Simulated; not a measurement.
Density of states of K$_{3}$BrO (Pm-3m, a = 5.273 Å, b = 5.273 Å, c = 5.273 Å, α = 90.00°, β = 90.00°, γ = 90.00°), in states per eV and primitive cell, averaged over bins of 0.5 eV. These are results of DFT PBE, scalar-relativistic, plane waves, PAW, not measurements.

Plane waves to 420 eV, a k mesh through Γ of 6×6×6 on the computed 5-atom cell and Gaussian smearing (0.02 eV); no spin polarisation.

The cell is relaxed at this level. The states (both spins) are summed by tetrahedra on a 9×9×9 mesh at the self-consistent density. Energies are bin centres; the table starts no lower than −8 eV and ends at 6 eV, or lower where the solved bands end.

The gap is 0.90 eV at this level, with the zero inside it.

| E − E_F (eV) | total | O 2p | Br 4p | K 4s | K 3p |
| --- | --- | --- | --- | --- | --- |
| -4.20 | 12.00 | 0.01 | 11.34 | 0.49 | 0.05 |
| -3.70 | 0.00 | 0.00 | 0.00 | 0.00 | 0.00 |
| -3.20 | 0.00 | 0.00 | 0.00 | 0.00 | 0.00 |
| -2.70 | 0.00 | 0.00 | 0.00 | 0.00 | 0.00 |
| -2.20 | 0.00 | 0.00 | 0.00 | 0.00 | 0.00 |
| -1.70 | 0.00 | 0.00 | 0.00 | 0.00 | 0.00 |
| -1.20 | 5.68 | 4.95 | 0.05 | 0.38 | 0.03 |
| -0.70 | 6.32 | 5.77 | 0.02 | 0.15 | 0.09 |
| -0.20 | 0.00 | 0.00 | 0.00 | 0.00 | 0.00 |
| 0.30 | 0.00 | 0.00 | 0.00 | 0.00 | 0.00 |
| 0.80 | 0.17 | 0.01 | 0.00 | 0.12 | 0.00 |
| 1.30 | 0.41 | 0.02 | 0.02 | 0.28 | 0.00 |
| 1.80 | 0.83 | 0.05 | 0.03 | 0.57 | 0.01 |
| 2.30 | 1.26 | 0.06 | 0.04 | 0.82 | 0.02 |
| 2.80 | 2.17 | 0.04 | 0.05 | 1.03 | 0.01 |
| 3.30 | 4.96 | 0.10 | 0.16 | 2.43 | 0.03 |

The columns after the total are the main Löwdin projections on the occupied valence shells of the potentials; 3 others are left out. The rest of the total lies in those, in shells that are empty in the free atom, which aren't projected, and between the atoms.

Whether K3BrO exists in this form wasn't checked.

Time and hardware: 4 timed runs behind this took 4.4 to 39 s of wall time each, on one thread (processor not recorded). For example: PBE single point, 33 s. The program was a development build.
